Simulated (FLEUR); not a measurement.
# Ti (Fm-3m) in FLEUR: further runs, part 2 of 2

FLEUR MaX-R8.1 (later development tree). The steps go on from the part before.

### 3 Band structure, PW91 (volume scaled by 0.92)

File inp.xml:

```xml
<?xml version="1.0" encoding="UTF-8" standalone="no"?>
<fleurInput fleurInputVersion="0.39">
   <comment>
      Ti                                                                                                  
   </comment>
   <calculationSetup>
      <cutoffs Kmax="3.8" Gmax="11.8" GmaxXC="11.8" numbands="0"/>
      <scfLoop itmax="60" minDistance="0.00001" maxIterBroyd="15" imix="Anderson" alpha="0.05" precondParam="0.0" spinf="2.0" sdNocoIR="T"/>
      <coreElectrons ctail="T" frcor="F" kcrel="0" coretail_lmax="0"/>
      <xcFunctional name="pw91" relativisticCorrections="F"/>
      <magnetism jspins="1"/>
      <soc l_soc="F" theta="0.0" phi="0.0" spav="F"/>
      <expertModes spex="0" secvar="F"/>
      <geometryOptimization l_f="F" forcealpha="1.0" forcemix="BFGS" epsdisp="0.00001" epsforce="0.00001"/>
      <ldaU l_linMix="F" mixParam="0.05" spinf="1.0"/>
   </calculationSetup>
   <cell>
      <bzIntegration valenceElectrons="12.0" mode="hist" fermiSmearingEnergy="0.00367493">
         <kPointListSelection listName="default-1"/>
         <!-- k-points included here -->
         <xi:include xmlns:xi="http://www.w3.org/2001/XInclude" href="kpts.xml"> </xi:include>
      </bzIntegration>
      <!-- symmetry operations included here -->
      <xi:include xmlns:xi="http://www.w3.org/2001/XInclude" href="sym.xml"> </xi:include>
      <bulkLattice scale="1.0">
         <bravaisMatrix>
            <row-1>    0.0000000000000000     3.7309908221557593     3.7309908221557593</row-1>
            <row-2>    3.7309908221557593     0.0000000000000000     3.7309908221557593</row-2>
            <row-3>    3.7309908221557593     3.7309908221557593     0.0000000000000000</row-3>
         </bravaisMatrix>
      </bulkLattice>
   </cell>
   <atomSpecies>
      <species name="Titanium (Ti)" element="Ti" atomicNumber="22">
         <mtSphere radius="2.44" gridPoints="807" logIncrement="0.015"/>
         <atomicCutoffs lmax="10" lnonsphr="8"/>
         <electronConfig flipSpins="F">
            <coreConfig>(1s1/2) (2s1/2) (2p1/2) (2p3/2)</coreConfig>
            <valenceConfig>(3s1/2) (3p1/2) (3p3/2) (4s1/2) (3d3/2) (3d5/2)</valenceConfig>
            <stateOccupation state="(3d3/2)" spinUp="0.400000" spinDown="0.400000"/>
            <stateOccupation state="(3d5/2)" spinUp="0.600000" spinDown="0.600000"/>
         </electronConfig>
         <energyParameters s="4" p="4" d="3" f="4"/>
         <lo type="SCLO" l="0" n="3" eDeriv="0"/>
         <lo type="SCLO" l="1" n="3" eDeriv="0"/>
         <lo type="SCLO" l="1" n="3" eDeriv="1"/>
         <lo type="SCLO" l="2" n="3" eDeriv="2"/>
         <lo type="SCLO" l="3" n="4" eDeriv="2"/>
      </species>
   </atomSpecies>
   <atomGroups>
      <atomGroup species="Titanium (Ti)">
         <relPos label="                   1">.0000000000 .0000000000 .0000000000</relPos>
         <force calculate="T" relaxXYZ="TTT"/>
      </atomGroup>
   </atomGroups>
   <output dos="F" band="F" slice="F">
      <checks vchk="F" cdinf="F"/>
      <bandDOS minEnergy="-.5*Htr" maxEnergy="0.5*Htr" sigma="0.015" storeEVData="T"/>
      <vacuumDOS vacdos="F" integ="F" star="F" nstars="0" locx1="0.0" locy1="0.0" locx2="0.0" locy2="0.0" nstm="0" tworkf="0.0"/>
      <unfoldingBand unfoldBand="F" supercellX="1" supercellY="1" supercellZ="1"/>
      <plotting iplot="0" polar="F">
         <plot TwoD="T" vec1="  1.0  0.0  0.0" vec2="  0.0  1.0  0.0" vec3="  0.0  0.0  1.0" zero="  0.0  0.0  0.0" file="plot"/>
      </plotting>
      <chargeDensitySlicing numkpt="0" minEigenval="0.0" maxEigenval="0.0" nnne="0" pallst="F"/>
      <specialOutput eonly="F"/>
      <moessbauerParams electricFieldGradient="T" isomerShift="T" coreHyperfine="T" valenceHyperfine="T"/>
      <magneticCircularDichroism mcd="F" energyLo="-10.0" energyUp="0.0"/>
   </output>
  <!-- We include the file relax.xml here to enable relaxations (see documentation) -->
  <xi:include xmlns:xi="http://www.w3.org/2001/XInclude" href="relax.xml"> <xi:fallback/> </xi:include>
</fleurInput>
```

File crystal.txt:

```
Ti
&input cartesian=F /
0.0000000000  1.9743553172  1.9743553172
1.9743553172  0.0000000000  1.9743553172
1.9743553172  1.9743553172  0.0000000000
1.8897261246
1.0 1.0 1.0

1
22 0.0000000000  0.0000000000  0.0000000000

&kpt div1=11 div2=11 div3=11 gamma=T /
```

File inp.xml (bands):

```
<?xml version="1.0" encoding="UTF-8" standalone="no"?>
<fleurInput fleurInputVersion="0.39">
   <comment>
      Ti                                                                                                  
   </comment>
   <calculationSetup>
      <cutoffs Kmax="3.8" Gmax="11.8" GmaxXC="11.8" numbands="0"/>
      <scfLoop itmax="60" minDistance="0.00001" maxIterBroyd="15" imix="Anderson" alpha="0.05" precondParam="0.0" spinf="2.0" sdNocoIR="T"/>
      <coreElectrons ctail="T" frcor="F" kcrel="0" coretail_lmax="0"/>
      <xcFunctional name="pw91" relativisticCorrections="F"/>
      <magnetism jspins="1"/>
      <soc l_soc="F" theta="0.0" phi="0.0" spav="F"/>
      <expertModes spex="0" secvar="F"/>
      <geometryOptimization l_f="F" forcealpha="1.0" forcemix="BFGS" epsdisp="0.00001" epsforce="0.00001"/>
      <ldaU l_linMix="F" mixParam="0.05" spinf="1.0"/>
   </calculationSetup>
   <cell>
      <bzIntegration valenceElectrons="12.0" mode="hist" fermiSmearingEnergy="0.00367493">
         <kPointListSelection listName="path-1"/>
         <!-- k-points included here -->
         <xi:include xmlns:xi="http://www.w3.org/2001/XInclude" href="kpts.xml"> </xi:include>
      </bzIntegration>
      <!-- symmetry operations included here -->
      <xi:include xmlns:xi="http://www.w3.org/2001/XInclude" href="sym.xml"> </xi:include>
      <bulkLattice scale="1.0">
         <bravaisMatrix>
            <row-1>    0.0000000000000000     3.7309908221557593     3.7309908221557593</row-1>
            <row-2>    3.7309908221557593     0.0000000000000000     3.7309908221557593</row-2>
            <row-3>    3.7309908221557593     3.7309908221557593     0.0000000000000000</row-3>
         </bravaisMatrix>
      </bulkLattice>
   </cell>
   <atomSpecies>
      <species name="Titanium (Ti)" element="Ti" atomicNumber="22">
         <mtSphere radius="2.44" gridPoints="807" logIncrement="0.015"/>
         <atomicCutoffs lmax="10" lnonsphr="8"/>
         <electronConfig flipSpins="F">
            <coreConfig>(1s1/2) (2s1/2) (2p1/2) (2p3/2)</coreConfig>
            <valenceConfig>(3s1/2) (3p1/2) (3p3/2) (4s1/2) (3d3/2) (3d5/2)</valenceConfig>
            <stateOccupation state="(3d3/2)" spinUp="0.400000" spinDown="0.400000"/>
            <stateOccupation state="(3d5/2)" spinUp="0.600000" spinDown="0.600000"/>
         </electronConfig>
         <energyParameters s="4" p="4" d="3" f="4"/>
         <lo type="SCLO" l="0" n="3" eDeriv="0"/>
         <lo type="SCLO" l="1" n="3" eDeriv="0"/>
         <lo type="SCLO" l="1" n="3" eDeriv="1"/>
         <lo type="SCLO" l="2" n="3" eDeriv="2"/>
         <lo type="SCLO" l="3" n="4" eDeriv="2"/>
      </species>
   </atomSpecies>
   <atomGroups>
      <atomGroup species="Titanium (Ti)">
         <relPos label="                   1">.0000000000 .0000000000 .0000000000</relPos>
         <force calculate="T" relaxXYZ="TTT"/>
      </atomGroup>
   </atomGroups>
   <output dos="F" band="T" slice="F">
      <checks vchk="F" cdinf="F"/>
      <bandDOS minEnergy="-.5*Htr" maxEnergy="0.5*Htr" sigma="0.015" storeEVData="T"/>
      <vacuumDOS vacdos="F" integ="F" star="F" nstars="0" locx1="0.0" locy1="0.0" locx2="0.0" locy2="0.0" nstm="0" tworkf="0.0"/>
      <unfoldingBand unfoldBand="F" supercellX="1" supercellY="1" supercellZ="1"/>
      <plotting iplot="0" polar="F">
         <plot TwoD="T" vec1="  1.0  0.0  0.0" vec2="  0.0  1.0  0.0" vec3="  0.0  0.0  1.0" zero="  0.0  0.0  0.0" file="plot"/>
      </plotting>
      <chargeDensitySlicing numkpt="0" minEigenval="0.0" maxEigenval="0.0" nnne="0" pallst="F"/>
      <specialOutput eonly="F"/>
      <moessbauerParams electricFieldGradient="T" isomerShift="T" coreHyperfine="T" valenceHyperfine="T"/>
      <magneticCircularDichroism mcd="F" energyLo="-10.0" energyUp="0.0"/>
   </output>
  <!-- We include the file relax.xml here to enable relaxations (see documentation) -->
  <xi:include xmlns:xi="http://www.w3.org/2001/XInclude" href="relax.xml"> <xi:fallback/> </xi:include>
</fleurInput>
```

Potentials or basis: all-electron, FLAPW.

Launch:

```
inpgen -f crystal.txt -profile fastHighL
# inp.xml edited to the form shown
fleur_MPI
fleur_MPI   # second run, on inp.xml (bands)
```

Wall time 13 s (1 thread of Arm Neoverse N1, shared host); peak memory 0.08 GiB.

Results (log left out):

```yaml
Free_energy: -23240.5604 eV
Band_gap_along_the_path: none (metal or under the smearing width)
Valence_electrons_inside_the_program's_atomic_spheres: Ti 10.64 (radii Ti 2.44 bohr)
```

Levels at the corners of the path, in eV from the Fermi level:
| point | band 4 | band 5 | band 6 | band 7 | band 8 | band 9 |
| --- | --- | --- | --- | --- | --- | --- |
| Γ | -32.17 | -6.28 | 0.93 | 0.93 | 0.93 | 2.85 |
| X | -32.51 | -3.02 | -2.08 | 3.48 | 4.12 | 4.45 |
| W | -32.53 | -1.81 | -0.42 | -0.42 | 2.41 | 4.46 |
| K | -32.44 | -2.05 | -1.41 | 0.86 | 2.94 | 3.95 |
| Γ | -32.17 | -6.28 | 0.93 | 0.93 | 0.93 | 2.85 |
| L | -32.30 | -2.86 | 0.79 | 0.79 | 1.01 | 4.12 |
| U | -32.44 | -2.05 | -1.41 | 0.86 | 2.94 | 3.95 |
| W | -32.53 | -1.81 | -0.42 | -0.42 | 2.41 | 4.46 |
| L | -32.30 | -2.86 | 0.79 | 0.79 | 1.01 | 4.12 |
| K | -32.44 | -2.05 | -1.41 | 0.86 | 2.94 | 3.95 |
| U | -32.44 | -2.05 | -1.41 | 0.86 | 2.94 | 3.95 |
| X | -32.51 | -3.02 | -2.08 | 3.48 | 4.12 | 4.45 |

Core levels (eV from the Fermi level):
| atom | levels |
| --- | --- |
| 1 Ti | 1s1/2 -4862.9, 2s1/2 -530.6, 2p1/2 -441.9, 2p3/2 -436.1 |

### 4 Equation of state, PW91+U, 15.73 Å³/atom (volume scaled by 0.94)

inp.xml, as its differences from that of step 3:

```diff
@@ -7,3 +7,3 @@
       <cutoffs Kmax="3.8" Gmax="11.8" GmaxXC="11.8" numbands="0"/>
-      <scfLoop itmax="60" minDistance="0.00001" maxIterBroyd="15" imix="Anderson" alpha="0.05" precondParam="0.0" spinf="2.0" sdNocoIR="T"/>
+      <scfLoop itmax="100" minDistance="0.0002" maxIterBroyd="50" imix="Anderson" alpha="0.05" precondParam="0.0" spinf="2.0" sdNocoIR="T"/>
       <coreElectrons ctail="T" frcor="F" kcrel="0" coretail_lmax="0"/>
@@ -17,3 +17,3 @@
    <cell>
-      <bzIntegration valenceElectrons="12.0" mode="hist" fermiSmearingEnergy="0.00367493">
+      <bzIntegration valenceElectrons="12.0" mode="gauss" fermiSmearingEnergy="0.00183747">
          <kPointListSelection listName="default-1"/>
@@ -24,7 +24,7 @@
       <xi:include xmlns:xi="http://www.w3.org/2001/XInclude" href="sym.xml"> </xi:include>
-      <bulkLattice scale="1.0">
+      <bulkLattice scale="0.9795861087">
          <bravaisMatrix>
-            <row-1>    0.0000000000000000     3.7309908221557593     3.7309908221557593</row-1>
-            <row-2>    3.7309908221557593     0.0000000000000000     3.7309908221557593</row-2>
-            <row-3>    3.7309908221557593     3.7309908221557593     0.0000000000000000</row-3>
+            <row-1>    0.0000000000000000     3.8361440329379994     3.8361440329379994</row-1>
+            <row-2>    3.8361440329379994     0.0000000000000000     3.8361440329379994</row-2>
+            <row-3>    3.8361440329379994     3.8361440329379994     0.0000000000000000</row-3>
          </bravaisMatrix>
@@ -34,3 +34,3 @@
       <species name="Titanium (Ti)" element="Ti" atomicNumber="22">
-         <mtSphere radius="2.44" gridPoints="807" logIncrement="0.015"/>
+         <mtSphere radius="2.46" gridPoints="829" logIncrement="0.015"/>
          <atomicCutoffs lmax="10" lnonsphr="8"/>
@@ -43,2 +43,3 @@
          <energyParameters s="4" p="4" d="3" f="4"/>
+         <ldaU l="2" U="4" J="0.9" l_amf="T"/>
          <lo type="SCLO" l="0" n="3" eDeriv="0"/>
@@ -46,3 +47,2 @@
          <lo type="SCLO" l="1" n="3" eDeriv="1"/>
-         <lo type="SCLO" l="2" n="3" eDeriv="2"/>
          <lo type="SCLO" l="3" n="4" eDeriv="2"/>
```

Launch:

```
inpgen -f crystal.txt -profile fastHighL
# inp.xml edited to the form shown
fleur_MPI
```

Run time: 10 s. Hardware: 1 thread of Arm Neoverse N1, shared host; peak memory 0.09 GiB.

The run converged. Its results:

| Property | Result |
| --- | --- |
| Free energy | -23237.3302 eV |
| Valence electrons inside the program's atomic spheres | Ti 10.66 (radii Ti 2.46 bohr) |

Caveat: the U is typed as a test and isn't derived for this compound.

### 5 Equation of state, PW91+U, 16.06 Å³/atom (volume scaled by 0.96)

inp.xml, as its differences from that of step 4:

```diff
@@ -24,3 +24,3 @@
       <xi:include xmlns:xi="http://www.w3.org/2001/XInclude" href="sym.xml"> </xi:include>
-      <bulkLattice scale="0.9795861087">
+      <bulkLattice scale="0.9864848297">
          <bravaisMatrix>
```

Launch:

```
inpgen -f crystal.txt -profile fastHighL
# inp.xml edited to the form shown
fleur_MPI
```

Wall time 11 s (1 thread of Arm Neoverse N1, shared host); peak memory 0.09 GiB.

It converged, with:

* Free energy: -23237.3863 eV
* Valence electrons inside the program's atomic spheres: Ti 10.63 (radii Ti 2.46 bohr)

Caveat: the U is typed as a test and isn't derived for this compound.

### 6 Equation of state, PW91+U, 16.73 Å³/atom

inp.xml, as its differences from that of step 5:

```diff
@@ -24,3 +24,3 @@
       <xi:include xmlns:xi="http://www.w3.org/2001/XInclude" href="sym.xml"> </xi:include>
-      <bulkLattice scale="0.9864848297">
+      <bulkLattice scale="1.0000000000">
          <bravaisMatrix>
```

Potentials or basis: all-electron, FLAPW.

Launch:

```
inpgen -f crystal.txt -profile fastHighL
# inp.xml edited to the form shown
fleur_MPI
```

It took 13 s on 1 thread of Arm Neoverse N1, shared host; peak memory 0.09 GiB.

Results (log left out):

```
Free energy                                           : -23237.4735 eV
Valence electrons inside the program's atomic spheres : Ti 10.56 (radii Ti 2.46 bohr)
```

Caveat: the U is typed as a test and isn't derived for this compound.

### 7 Equation of state, PW91+U, 17.40 Å³/atom (volume scaled by 1.04)

inp.xml, as its differences from that of step 6:

```diff
@@ -24,3 +24,3 @@
       <xi:include xmlns:xi="http://www.w3.org/2001/XInclude" href="sym.xml"> </xi:include>
-      <bulkLattice scale="1.0000000000">
+      <bulkLattice scale="1.0131594038">
          <bravaisMatrix>
```

Launch:

```
inpgen -f crystal.txt -profile fastHighL
# inp.xml edited to the form shown
fleur_MPI
```

It took 13 s on 1 thread of Arm Neoverse N1, shared host; peak memory 0.09 GiB.

It converged, with:

```
Free energy                                           : -23237.5324 eV
Valence electrons inside the program's atomic spheres : Ti 10.51 (radii Ti 2.46 bohr)
```

Caveat: the U is typed as a test and isn't derived for this compound.

### 8 Equation of state, PW91+U, 17.73 Å³/atom (volume scaled by 1.06)

inp.xml, as its differences from that of step 7:

```diff
@@ -24,3 +24,3 @@
       <xi:include xmlns:xi="http://www.w3.org/2001/XInclude" href="sym.xml"> </xi:include>
-      <bulkLattice scale="1.0131594038">
+      <bulkLattice scale="1.0196128224">
          <bravaisMatrix>
```

Launch:

```
inpgen -f crystal.txt -profile fastHighL
# inp.xml edited to the form shown
fleur_MPI
```

Wall time 14 s (1 thread of Arm Neoverse N1, shared host); peak memory 0.09 GiB.

The run converged. Its results:

```yaml
Free_energy: -23237.5535 eV
Valence_electrons_inside_the_program's_atomic_spheres: Ti 10.48 (radii Ti 2.46 bohr)
```

Caveat: the U is typed as a test and isn't derived for this compound.

### 9 Equation of state, PW91+U

Potentials or basis: all-electron, FLAPW.

No new run: the results of the series are fitted here.

What came out:

| Item | Value |
| --- | --- |
| Equilibrium volume | 19.41 Å³/atom (rough: see the caveat) |
| Bulk modulus | 75 GPa (rough) |

Energy against volume, from the lowest point:
| volume (Å³/atom) | energy (meV/atom) |
| --- | --- |
| 15.727 | 223.33 |
| 16.062 | 167.28 |
| 16.731 | 80.05 |
| 17.400 | 21.19 |
| 17.735 | 0.00 |

Caveat: the minimum lies near or beyond the end of the volumes run; the U is typed as a test and isn't derived for this compound.
